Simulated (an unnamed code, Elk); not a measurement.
Where the states of Bi₂Te₃ lie

```cif
data_structure
_symmetry_space_group_name_H-M 'R3m:H'
_symmetry_Int_Tables_number 160
_cell_length_a 4.4170
_cell_length_b 4.4170
_cell_length_c 29.8400
_cell_angle_alpha 90.000
_cell_angle_beta 90.000
_cell_angle_gamma 120.000
_cell_volume 504.18
loop_
_atom_site_label
_atom_site_type_symbol
_atom_site_symmetry_multiplicity
_atom_site_Wyckoff_symbol
_atom_site_fract_x
_atom_site_fract_y
_atom_site_fract_z
_atom_site_occupancy
Bi1 Bi 3 a 0.66667 0.33333 0.14533 1
Bi2 Bi 3 a 0.33333 0.66667 0.06867 1
Te1 Te 3 a 0.33333 0.66667 0.27767 1
Te2 Te 3 a 0.00000 0.00000 0.20000 1
Te3 Te 3 a 0.00000 0.00000 0.00000 1
```

The runs use the primitive cell with vectors (2.209, 1.275, 9.947), (-2.209, 1.275, 9.947), (0.000, -2.550, 9.947) Å, to which the k mesh refers.

The geometry is COD entry 9012858, unchecked; take it as a test cell.

No spin–orbit coupling, which matters for the heavy atoms here.

Level of theory: Elk 11.2.3 with local patches, DFT, PBE, all-electron APW+lo, Dirac cores, scalar-relativistic bands.

Sampling and basis: a Γ-centred 7×7×7 k mesh, Fermi–Dirac smearing of 0.0816 eV, R·Kmax = 8 on the mean sphere radius, lmax = 10, no spin polarisation; the unnamed code's LAPW agrees with Elk's plain run of this crystal in finding no gap (where the two part, Elk's levels and gaps are left out).

Q: Which of the resolved shells contributes most within 0.3 eV of the Fermi level?

A: Te p, with 34 % of all states there; Bi p follows with 17 %.

Q: Tabulate the density of states.

A: States per eV and cell, averaged over 0.4 eV, from -5.5 to 3.9 eV, with energies (bin centres) from the Fermi level; empty bins are left out. The partial columns, the largest 4 alone, are parts inside the muffin-tin spheres by angular momentum, or the part between the spheres (interstitial), summed over atoms of an element.
```tsv
E (eV)	total	interstitial	Te p	Bi p	Te s
-5.4	0.82	0.44	0.29	0.08	0.01
-5.0	2.26	1.20	0.83	0.19	0.01
-4.7	2.31	1.18	0.86	0.21	0.02
-4.3	3.80	1.88	1.44	0.38	0.03
-3.9	4.98	2.38	1.90	0.55	0.05
-3.5	4.59	2.12	1.73	0.57	0.05
-3.1	4.59	2.03	1.73	0.63	0.07
-2.7	4.41	1.90	1.59	0.68	0.09
-2.3	2.46	1.03	0.90	0.38	0.06
-2.0	1.22	0.53	0.40	0.20	0.04
-1.6	1.88	0.89	0.45	0.40	0.05
-1.2	3.49	1.58	0.90	0.74	0.11
-0.8	5.41	2.34	1.50	1.16	0.17
-0.4	4.12	1.73	1.23	0.89	0.11
0.0	0.48	0.20	0.16	0.09	0.01
0.4	2.10	0.86	0.72	0.34	0.05
0.7	5.10	2.04	1.80	0.88	0.09
1.1	4.05	1.56	1.57	0.66	0.06
1.5	2.60	0.95	1.13	0.35	0.03
1.9	1.89	0.69	0.71	0.38	0.02
2.3	2.75	1.15	0.49	0.93	0.04
2.7	3.90	1.66	0.65	1.32	0.05
3.1	3.35	1.28	0.69	1.18	0.04
3.4	3.09	1.28	0.66	0.93	0.03
3.8	3.06	1.49	0.60	0.69	0.02
```

Wall time of the runs with 5 atoms in the input: unnamed code, 4.1 min on 2 threads of Arm Neoverse V1. The times give a sense of scale. The hosts were shared, so the times are rough. The unnamed code was a development build.
